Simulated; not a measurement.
## Calculated quadrupolar parameters for RbLiSO4

The cell is a COD entry whose atoms were relaxed with PBE, the cell held.

```cif
data_RbLiSO4
_symmetry_space_group_name_H-M 'P2_1/c'
_symmetry_Int_Tables_number 14
_cell_length_a 5.2880
_cell_length_b 8.7310
_cell_length_c 10.5220
_cell_angle_alpha 90.000
_cell_angle_beta 120.080
_cell_angle_gamma 90.000
loop_
_atom_site_label
_atom_site_type_symbol
_atom_site_symmetry_multiplicity
_atom_site_Wyckoff_symbol
_atom_site_fract_x
_atom_site_fract_y
_atom_site_fract_z
Rb Rb 4 e 0.4961 0.5059 0.2269
Li Li 4 e 0.1696 0.3196 0.4097
S S 4 e 0.8321 0.2085 0.0754
O13 O 4 e 0.8718 0.2511 0.9486
O17 O 4 e 0.5457 0.2709 0.0488
O21 O 4 e 0.8336 0.0390 0.0895
O25 O 4 e 0.0767 0.2749 0.2128
```

One atom of each set is listed.

All values are calculated (DFT, PBE, plane waves and PAW, scalar-relativistic, 420 eV cutoff, Γ-centred 4×2×2 k-points, Fermi–Dirac smearing 0.02 eV), not measured.

Conventions: |V_zz| ≥ |V_yy| ≥ |V_xx|, η = (V_xx − V_yy)/V_zz, C_Q = eQV_zz/h. ν_Q = 3|C_Q|/[2I(2I − 1)].

⁸⁵Rb: I = 5/2, Q = 276.0 mb; ⁶Li: I = 1, Q = -0.8080 mb; ³³S: I = 3/2, Q = -69.40 mb; O-17: I = 5/2, Q = -25.58 mb. Q values from Pyykkö, Mol. Phys. 116, 1328 (2018).

Question: What field gradients does the calculation give at each kind of site?

Answer: 

| site | atoms | first shell | C_Q (MHz) | η | ν_Q (MHz) |
| --- | --- | --- | --- | --- | --- |
| Rb | 4 | 10 O at 2.85–3.41 Å; also 2 O at 3.74–3.84 Å | -16.6 | 0.79 | 2.49 |
| Li | 4 | 4 O at 1.91–1.95 Å | -0.001 | 0.29 | 0.002 |
| S | 4 | 4 O at 1.49–1.50 Å | -0.359 | 0.18 | 0.180 |
| O13 | 4 | 1 S at 1.50 Å, 1 Li at 1.92 Å, angle 127°; also 2 Rb at 2.85–3.13 Å | -8.41 | 0.01 | 1.26 |
| O17 | 4 | 1 S at 1.50 Å, 1 Li at 1.95 Å, angle 123°; also 1 Rb at 2.88 Å | -8.37 | 0.02 | 1.26 |
| O21 | 4 | 1 S at 1.49 Å, 1 Li at 1.92 Å, angle 175°; also 3 Rb at 3.08–3.33 Å | -8.32 | 0.01 | 1.25 |
| O25 | 4 | 1 S at 1.49 Å, 1 Li at 1.91 Å, angle 139°; also 2 Rb at 2.95–3.10 Å | -8.39 | 0.04 | 1.26 |

At O13, O17, O21 and O25 V_zz points along the shorter of its two bonds, to S (within 2°) in each case.

Without spin–orbit coupling (the program notes it for Rb) the gradients can shift by some per cent, and by up to a factor of two, as the program warns. With these PAW files V_zz is typically within 2 to 3 % of all-electron values, but misses above 10 % occur on Li.

The relaxation (5 steps) took 57 s of wall time (57 s of CPU time) and 1 GiB at its peak, on 1 thread of AMD EPYC 9R45 (Zen 5) (x86_64; 16 cores open to the job, memory cap 3.0 GiB, no GPU), a shared host with a load of 0.2 a core.
